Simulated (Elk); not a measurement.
## Fe: computed DOS

```xyz
2
Lattice="1.7001 -1.7262 0.0000 1.7001 1.7262 0.0000 0.0000 0.0000 3.7097" Properties=species:S:1:pos:R:3 pbc="T T T"
Fe    1.7001    0.0000    1.8549
Fe    0.0000    0.0000    0.0000
```

Structure from Materials Project entry mp-1271128 (possibly hypothetical), not relaxed further.

Runs of this kind can end on a higher state of the open shell or of the magnetic order, so this needn't be the ground state of the method.

Theory: DFT, PBE, all-electron APW+lo, Dirac cores, scalar-relativistic bands (Elk 11.2.3 with local patches).

Settings: a Γ-centred 13×13×9 k mesh, Fermi–Dirac smearing of 0.0272 eV, R·Kmax = 8 on the mean sphere radius, lmax = 10, spin-polarised from start moments Fe1 down, Fe2 up, ending with a cell moment of 0.00 μB; no run of a second program bears this one out, and levels, gaps and moments can depend on Elk's basis and start.

States per eV and cell, averaged over 0.4 eV, from -9.0 to 5.9 eV, with energies (bin centres) from the Fermi level; empty bins are left out. The partial columns, the largest 4 alone, are parts inside the muffin-tin spheres by angular momentum, or the part between the spheres (interstitial), summed over atoms of an element and both spins.

```csv
E (eV),spin-up,spin-down,Fe d,interstitial,Fe p,Fe s
-8.9,0.01,0.01,0.00,0.01,0.00,0.01
-8.5,0.04,0.04,0.00,0.04,0.00,0.03
-8.1,0.06,0.06,0.00,0.06,0.00,0.05
-7.7,0.07,0.07,0.00,0.08,0.01,0.06
-7.4,0.09,0.09,0.00,0.10,0.01,0.07
-7.0,0.11,0.11,0.01,0.12,0.01,0.08
-6.6,0.14,0.14,0.01,0.15,0.02,0.09
-6.2,0.16,0.16,0.03,0.17,0.03,0.10
-5.8,0.20,0.20,0.05,0.20,0.03,0.11
-5.4,0.30,0.30,0.15,0.27,0.05,0.13
-5.0,0.64,0.64,0.56,0.47,0.07,0.18
-4.7,0.96,0.96,1.01,0.62,0.09,0.20
-4.3,1.07,1.07,1.31,0.60,0.08,0.15
-3.9,1.59,1.59,2.23,0.73,0.11,0.10
-3.5,1.53,1.53,2.29,0.62,0.11,0.04
-3.1,1.45,1.45,2.21,0.55,0.11,0.02
-2.7,1.52,1.52,2.38,0.51,0.12,0.02
-2.3,1.60,1.60,2.52,0.51,0.13,0.03
-2.0,1.99,1.99,3.24,0.56,0.13,0.04
-1.6,2.27,2.27,3.79,0.57,0.14,0.04
-1.2,1.96,1.96,3.28,0.47,0.14,0.03
-0.8,1.44,1.44,2.41,0.33,0.11,0.02
-0.4,0.98,0.98,1.70,0.19,0.06,0.01
0.0,1.21,1.21,2.19,0.17,0.04,0.01
0.4,1.86,1.86,3.48,0.19,0.03,0.01
0.7,2.27,2.27,4.28,0.20,0.03,0.01
1.1,1.66,1.66,3.09,0.16,0.04,0.02
1.5,0.66,0.66,1.11,0.12,0.05,0.03
1.9,0.40,0.40,0.59,0.12,0.06,0.03
2.3,0.32,0.32,0.42,0.13,0.07,0.03
2.7,0.28,0.28,0.33,0.13,0.08,0.03
3.1,0.26,0.26,0.29,0.13,0.08,0.02
3.4,0.27,0.27,0.28,0.14,0.09,0.02
3.8,0.27,0.27,0.26,0.15,0.09,0.02
4.2,0.26,0.26,0.24,0.16,0.10,0.02
4.6,0.24,0.24,0.20,0.15,0.10,0.02
5.0,0.22,0.22,0.18,0.14,0.10,0.02
5.4,0.19,0.19,0.15,0.13,0.09,0.01
5.8,0.17,0.17,0.12,0.12,0.08,0.01
```

(1) Which of the resolved shells contributes most within 0.3 eV of the Fermi level?

(2) Where is the centre of the filled Fe d states between -15 eV and the top of the filled states?

Answers

(1) Fe d, with 92 % of all states there; Fe p follows with 1 %.

(2) -2.30 eV from the Fermi level.

Timing: the Elk run behind this (2 atoms in its input) took 15 min on one thread (processor not recorded). Launch command: `OMP_NUM_THREADS=1 elk`.
